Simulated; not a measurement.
# Bi2O3 (P-3m1): notebook, part 2 of 2

**3. Band structure, PBE**

Contents of input.yaml:

```yaml
crystal:
  lattice:
    - [3.8535231672, 0.0, 0.0]
    - [-1.9267615836, 3.3372489569, 0.0]
    - [0.0, 0.0, 5.9272598622]
  atoms:
    - { symbol: Bi, position: [0.3333333333, 0.6666666667, 0.24351765] }
    - { symbol: Bi, position: [0.6666666667, 0.3333333333, 0.75648235] }
    - { symbol: O, position: [0.0, 0.0, 0.0] }
    - { symbol: O, position: [0.3333333333, 0.6666666667, 0.63151871] }
    - { symbol: O, position: [0.6666666667, 0.3333333333, 0.36848129] }
hamiltonian:
  xc: pbe
  pseudopotentials: { kind: paw }
kpoints:
  mp_grid: { grid: [8, 8, 5] }
  band_path:
    path:
      - [[0.0, 0.0, 0.0], [0.5, 0.0, 0.0], [0.3333333333, 0.3333333333, 0.0], [0.0, 0.0, 0.0], [0.0, 0.0, 0.5], [0.5, 0.0, 0.5], [0.3333333333, 0.3333333333, 0.5], [0.0, 0.0, 0.5]]
      - [[0.5, 0.0, 0.5], [0.5, 0.0, 0.0]]
      - [[0.3333333333, 0.3333333333, 0.0], [0.3333333333, 0.3333333333, 0.5]]
    npoints: 14
scf:
  occupations: { method: fermi_dirac, width: 0.05 }
  n_extra_bands: 12
output:
  forces: true
  stress: true
  eigenvalues: true
  fatbands: false
```

Potentials or basis: built-in PAW.

Launch:

```sh
dft run input.yaml --threads 2 --pin off --max-ram 5632MiB --backend cpu --events-out ev --progress --plain --runs-dir out
```

The log of the run:

```text
Warning: RAYON_NUM_THREADS=2 ignored (pool sized by the plan → 2); use --threads N
scf.n_extra_bands = 12 over 24 filled bands (N_el = 48.0): the run solves 36 bands
Engine: dft, aarch64-unknown-linux-gnu
Pseudopotentials: kind: paw
Pseudopotential: Bi, paw, valence charge 15, recommended cutoff 420 eV (normal), Bi.paw
Pseudopotential: O, paw, valence charge 6, recommended cutoff 420 eV (normal), O.paw
Functional definition: PBE
  parameter kappa = 0.804
  parameter beta = 0.06672455060314922
  exchange = pbe_x(kappa = kappa, mu = beta*pi^2/3)
  correlation = pbe_c(beta = beta)
Crystal: 5 atoms, lattice volume = 76.226 Å³
Basis set: ecut = 420 eV, 1495 PW (Γ), exchange–correlation on 54×54×80 points (8 copies of the dense FFT grid, shifted against one another)
Bands: 36, of which v1, the nominal top of the filled ones, is band 24 counted from 1 (23 counted from 0)
Symmetry: 12 space group operations
Space group: P-3m1 (ITA 164), of the structure as read, at distance tolerance 4.2e-5 Å
k-points: 40 of 320
Non-local potential: Bi, projectors of the file, l = 0: 2, l = 1: 2, l = 2: 2, l = 3: 2
Non-local potential: O, projectors of the file, l = 0: 2, l = 1: 2, l = 2: 1
PAW form: soft (Blöchl's): semilocal exchange-correlation on the pseudo side does not see the compensation charge
PAW one-centre angular grid: Bi, 590 points (default); XC on 64 Gauss nodes
PAW one-centre angular grid: O, 110 points (default); XC on 64 Gauss nodes
Initial density: superposition of atomic densities (neutral atoms: chi_scale 0, normalization atom), corrected by the library's trained network
Initial wavefunctions: pseudopotential atomic-orbital guess
Functional: x = pbe(κ = 0.804, μ = 0.2195149727645171), c = pbe(β = 0.06672455060314922)
SCF iter   1: F=—  HF=-26493.521860 eV  |F-HF|=—  |Δ(HF+E_count)|=         —  Δρ=4.31e-3  dr2=1.19e-2  ethr=1.77e-3  ⟨swp⟩=6.3  Hψ=6730  notcnv=0  defer=87
preconditioner: auto → Resta (q_TF=auto, 2.526 Å⁻¹)  ε∞=2.8  [insulator: Δε(μ)=1.350 eV  Ē_g=21.793 eV  σ=0.050 eV  W_gap=1.00  n_scr=22 (ndim 8)  ℏωp=29.5 eV  f_vac=0.029  D(μ)=0.00/eV (n_scr^D=0)  ε∞_Penn≈2.8]
SCF iter   2: F=—  HF=-26493.520502 eV  |F-HF|=—  |Δ(HF+E_count)|=   1.36e-3  Δρ=3.57e-3  dr2=7.49e-3  ethr=2.47e-5  ⟨swp⟩=2.4  Hψ=2502  notcnv=0  defer=207
SCF iter   3: F=—  HF=-26493.519582 eV  |F-HF|=—  |Δ(HF+E_count)|=   9.20e-4  Δρ=1.41e-3  dr2=8.04e-4  ethr=1.56e-5  ⟨swp⟩=2.0  Hψ=1498  notcnv=0  defer=207
SCF iter   4: F=—  HF=-26493.519642 eV  |F-HF|=—  |Δ(HF+E_count)|=   5.93e-5  Δρ=3.23e-4  dr2=6.15e-5  ethr=1.67e-6  ⟨swp⟩=1.4  Hψ=1374  notcnv=0  defer=207
SCF iter   5: F=—  HF=-26493.519705 eV  |F-HF|=—  |Δ(HF+E_count)|=   6.33e-5  Δρ=1.07e-4  dr2=7.18e-6  ethr=1.28e-7  ⟨swp⟩=2.0  Hψ=1570  notcnv=0  defer=207
SCF iter   6: F=—  HF=-26493.519710 eV  |F-HF|=—  |Δ(HF+E_count)|=   4.88e-6  Δρ=6.74e-5  dr2=3.66e-6  ethr=1.50e-8  ⟨swp⟩=2.1  Hψ=2126  notcnv=0  defer=207
SCF iter   7: F=—  HF=-26493.519710 eV  |F-HF|=—  |Δ(HF+E_count)|=   1.98e-7  Δρ=1.63e-5  dr2=2.20e-7  ethr=7.63e-9  ⟨swp⟩=2.1  Hψ=1566  notcnv=0  defer=207
SCF iter   8: F=-26493.519710 eV  HF=-26493.519710 eV  |F-HF|=8.62e-10  |Δ(HF+E_count)|=   7.57e-8  Δρ=4.51e-6  dr2=1.49e-8  ethr=2.08e-10  ⟨swp⟩=11.6  Hψ=8265  notcnv=0
SCF 1 converged in 8 iterations: F = -26493.519710 eV  dr2 = 1.49e-8
NSCF: frozen V_eff on 129 k-points
SCF converged after 8 iterations
Free energy (F): -26493.519710 eV
Harris-Foulkes:  -26493.519710 eV  (|F-HF|=8.62e-10)
Internal energy: -26493.519710 eV  (E = F + TS)
E sigma→0 (E₀):  -26493.519710 eV
Entropy (-TS):   -0.000000 eV (-0.000 meV/atom)
Fermi energy:    12.015736 eV
--- Per-component energies (eV) ---
  E_band       = -102.786984
  E_kinetic    = 1127.219371
  E_local      = -3510.714671  (includes V_loc(G=0)·N_el)
  E_nonlocal   = 1273.059527
  E_hartree    = 1130.440107
  E_xc         = -527.758698
  E_vxc        = -575.315246  (∫ρ·V_xc dr)
  E_paw        = -21798.521567  (= ΣΔE_a)
  E_vpaw       = -677.920501  (= ΣTr[D̂ρ^β])
  E_aug_tail   = 0.006369  (compensation charges beyond the density's cutoff)
  E_ewald      = -4187.250147
  E_smearing   = -0.000000  (= −TS)
  E_closure    = -0.000000  (closes the sum)
  Σ components = -26493.519710   (vs F -26493.519710, Δ=0.00e0)
--- Forces (eV/Å), atoms counted from 1 ---
  atom   1  Bi     0.00000000    -0.00000000    -0.18033872
  atom   2  Bi     0.00000000     0.00000000     0.18033872
  atom   3  O     -0.00000000    -0.00000000     0.00000000
  atom   4  O      0.00000000    -0.00000000     0.04265901
  atom   5  O      0.00000000     0.00000000    -0.04265901
  max |Σ_I F_I| component: 5.55e-17 eV/Å
--- Stress (GPa, compression-positive) ---
        4.565294       0.000000      -0.000000
        0.000000       4.565294       0.000000
       -0.000000       0.000000       4.840507
  P = ⅓ Tr σ = 4.6570 GPa (46.570 kbar)
--- Band table (eV; the first three rows and the last of 40) ---
  k-point 0: bands = ["-11.3769", "-11.2426", "-11.2343", "-11.2343", "-11.2286", "-11.2286", "-11.2139", "-11.2139", "-11.1464", "-11.1464", "-7.9104", "-5.8385", "-5.3406", "1.5032", "3.3413", "6.7844", "7.3656", "7.3656", "8.7098", "8.7098", "9.2086", "9.2086", "9.3109", "10.9695", "13.6410", "15.6002", "15.6002", "16.0014", "16.0014", "16.9253", "20.5124", "22.1720", "22.1738", "22.1738", "24.6327", "24.7913"]
  k-point 1: bands = ["-11.3721", "-11.2440", "-11.2417", "-11.2417", "-11.2315", "-11.2315", "-11.2004", "-11.2004", "-11.1495", "-11.1495", "-7.8644", "-6.0257", "-5.2341", "1.5794", "3.3221", "6.8605", "7.3827", "7.3827", "8.6936", "8.6936", "9.2253", "9.2253", "9.4295", "10.9403", "13.2971", "14.9875", "14.9875", "16.5337", "16.6925", "16.6925", "20.9317", "22.2231", "22.2231", "22.4274", "23.8450", "25.6724"]
  k-point 2: bands = ["-11.3638", "-11.2467", "-11.2449", "-11.2449", "-11.2397", "-11.2397", "-11.1792", "-11.1792", "-11.1594", "-11.1594", "-7.7780", "-6.2703", "-5.1313", "1.7076", "3.2795", "7.0186", "7.4110", "7.4110", "8.6657", "8.6657", "9.2532", "9.2532", "9.7076", "10.7093", "12.8451", "14.5308", "14.5308", "16.0890", "17.2855", "17.2855", "21.2095", "22.3062", "22.3062", "22.8524", "23.1749", "25.5156"]
  k-point 39: bands = ["-11.3907", "-11.3696", "-11.2384", "-11.2340", "-11.2215", "-11.1971", "-11.1867", "-11.1817", "-11.1574", "-11.1527", "-6.3964", "-6.1109", "-5.0198", "0.6979", "1.1729", "5.3176", "7.0899", "7.4005", "7.8726", "8.2369", "8.6467", "9.6163", "10.3929", "10.8240", "14.3895", "15.3963", "15.6018", "16.5179", "17.0443", "17.1817", "20.3114", "22.0400", "22.8657", "23.1970", "25.7358", "26.1244"]
```

bands.tsv:

```text
# k_distance	band_0	band_1	band_2	band_3	band_4	band_5	band_6	band_7	band_8	band_9	band_10	band_11	band_12	band_13	band_14	band_15	band_16	band_17	band_18	band_19	band_20	band_21	band_22	band_23	band_24	band_25	band_26	band_27	band_28	band_29	band_30	band_31	band_32	band_33	band_34	band_35
[... 149 lines left out ...]
6.733826	-23.393503	-23.393503	-23.247570	-23.240671	-23.240671	-23.216212	-23.215912	-23.200293	-23.170143	-23.170143	-18.254250	-18.254250	-17.028383	-11.129679	-11.129679	-6.822189	-4.386966	-4.336972	-4.336972	-3.817621	-3.817621	-2.511619	-1.380203	-1.380203	3.032106	3.143367	3.143367	4.898285	4.913583	4.913583	8.496751	10.076954	10.702807	10.702807	13.815048	14.202379
```

Wall time 7.8 s (2 threads of Arm Neoverse V1, shared host); peak memory 0.41 GiB.

What came out:

- Free energy: -26493.5197 eV
- Pressure: 4.7 GPa
- Largest force: 0.180 eV/Å
- Band gap on the k mesh: 1.31 eV, indirect (least direct gap 1.74 eV)
- Band gap along the path: 1.13 eV, indirect (least direct gap 1.60 eV)

Forces on the atoms (eV/Å):
```
Bi   0.000  0.000 -0.180
Bi   0.000  0.000  0.180
O    0.000  0.000  0.000
O    0.000  0.000  0.043
O    0.000  0.000 -0.043
```

Stress tensor (GPa, compression positive):
```
4.57 0.00 0.00
0.00 4.57 0.00
0.00 0.00 4.84
```

Levels at the corners of the path, in eV from the valence-band top:
```
point  band 20  band 21  band 22  band 23  band 24  band 25  band 26  band 27  band 28  band 29
    Γ    -2.66    -2.16    -2.16    -2.06    -0.40     2.27     4.23     4.23     4.63     4.63
    M    -2.88    -2.62    -2.03    -1.70     0.00     2.87     4.23     5.22     5.31     5.48
    K    -1.90    -1.90    -1.35    -0.72    -0.72     3.92     4.17     4.17     5.44     5.44
    Γ    -2.66    -2.16    -2.16    -2.06    -0.40     2.27     4.23     4.23     4.63     4.63
    A    -2.71    -2.11    -2.11    -1.58    -0.75     1.42     3.10     3.10     4.65     6.00
    L    -3.56    -1.66    -1.53    -1.49    -0.46     1.13     4.31     4.71     5.46     5.56
    H    -3.17    -3.17    -1.86    -0.73    -0.73     3.68     3.79     3.79     5.55     5.56
    A    -2.71    -2.11    -2.11    -1.58    -0.75     1.42     3.10     3.10     4.65     6.00
    L    -3.56    -1.66    -1.53    -1.49    -0.46     1.13     4.31     4.71     5.46     5.56
    M    -2.88    -2.62    -2.03    -1.70     0.00     2.87     4.23     5.22     5.31     5.48
    K    -1.90    -1.90    -1.35    -0.72    -0.72     3.92     4.17     4.17     5.44     5.44
    H    -3.17    -3.17    -1.86    -0.73    -0.73     3.68     3.79     3.79     5.55     5.56
```

Caveat: the k mesh misses the band edges, so the gap on the mesh is wider than the one along the path; the pressure holds a Pulay correction of +0.5 GPa for the finite cutoff; spin-orbit coupling is left out, which as a rule narrows the gap of such compounds by several tenths of an eV. A hybrid or GW would open this gap; PBE tends to underestimate it.

**4. Band structure, r2SCAN**

Edit input.yaml of step 3 so:

```diff
@@ -12,3 +12,3 @@
 hamiltonian:
-  xc: pbe
+  xc: r2scan
   pseudopotentials: { kind: paw }
```

Launch:

```sh
dft run input.yaml --threads 2 --pin off --max-ram 5632MiB --backend cpu --events-out ev --progress --plain --runs-dir out
```

Run time: 19 s. Hardware: 2 threads of Arm Neoverse V1, shared host; peak memory 0.56 GiB.

The run converged. Its results:

| Quantity | Value |
| --- | --- |
| Free energy | -26525.9611 eV |
| Pressure | 0.6 GPa |
| Largest force | 0.060 eV/Å |
| Band gap on the k mesh | 1.65 eV, indirect (least direct gap 2.06 eV) |
| Band gap along the path | 1.48 eV, indirect (least direct gap 1.92 eV) |

Forces on the atoms (eV/Å):
```
Bi   0.000  0.000  0.060
Bi   0.000  0.000 -0.060
O    0.000  0.000  0.000
O    0.000  0.000 -0.023
O    0.000  0.000  0.023
```

Stress tensor (GPa, compression positive):
```
0.68 0.00 0.00
0.00 0.68 0.00
0.00 0.00 0.36
```

Levels at the corners of the path, in eV from the valence-band top:
```
point  band 20  band 21  band 22  band 23  band 24  band 25  band 26  band 27  band 28  band 29
    Γ    -2.85    -2.26    -2.26    -2.19    -0.42     2.53     4.62     4.62     5.02     5.02
    M    -2.98    -2.72    -2.14    -1.85     0.00     3.16     4.61     5.64     5.70     5.91
    K    -2.06    -2.06    -1.48    -0.75    -0.75     4.26     4.58     4.58     5.86     5.86
    Γ    -2.85    -2.26    -2.26    -2.19    -0.42     2.53     4.62     4.62     5.02     5.02
    A    -2.90    -2.21    -2.21    -1.65    -0.80     1.72     3.46     3.46     4.89     6.44
    L    -3.71    -1.78    -1.66    -1.61    -0.44     1.48     4.68     5.02     5.87     6.00
    H    -3.32    -3.32    -1.98    -0.78    -0.78     4.04     4.16     4.16     5.86     5.99
    A    -2.90    -2.21    -2.21    -1.65    -0.80     1.72     3.46     3.46     4.89     6.44
    L    -3.71    -1.78    -1.66    -1.61    -0.44     1.48     4.68     5.02     5.87     6.00
    M    -2.98    -2.72    -2.14    -1.85     0.00     3.16     4.61     5.64     5.70     5.91
    K    -2.06    -2.06    -1.48    -0.75    -0.75     4.26     4.58     4.58     5.86     5.86
    H    -3.32    -3.32    -1.98    -0.78    -0.78     4.04     4.16     4.16     5.86     5.99
```

Caveat: the k mesh misses the band edges, so the gap on the mesh is wider than the one along the path; spin-orbit coupling is left out, which as a rule narrows the gap of such compounds by several tenths of an eV; the PAW data sets come from PBE, with cores solved anew for the run's functional, which leaves a small shift of forces and pressure. r2SCAN opens gaps a little over a GGA but as a rule still falls short of measured ones.

**5. Summary**

```csv
level,cutoff (eV),gap on the mesh (eV),pressure (GPa),largest force (eV/Å)
LDA,420,1.26,-4.3,0.07
PBE,420,1.31,4.7,0.18
r2SCAN,500,1.65,0.6,0.06
```

Alike in all rows: task band structure; potentials or basis built-in PAW; no spin polarisation; cell as given; k mesh 8 × 8 × 5; smearing fermi-dirac 0.05 eV.

On the cell as given the gap runs from 1.08 eV (LDA) to 1.48 eV (r2SCAN). The pressure there spans -4.3 GPa (LDA) to 4.7 GPa (PBE); a positive pressure means that this level wants a larger cell, a negative one a smaller.

Caveats: the k mesh misses the band edges, so the gap on the mesh is wider than the one along the path; spin-orbit coupling is left out, which as a rule narrows the gap of such compounds by several tenths of an eV; the PAW data sets come from PBE, with cores solved anew for the run's functional, which leaves a small shift of forces and pressure (some runs).

Total energies depend on the potentials used, so only differences within one code and one set of settings carry meaning.
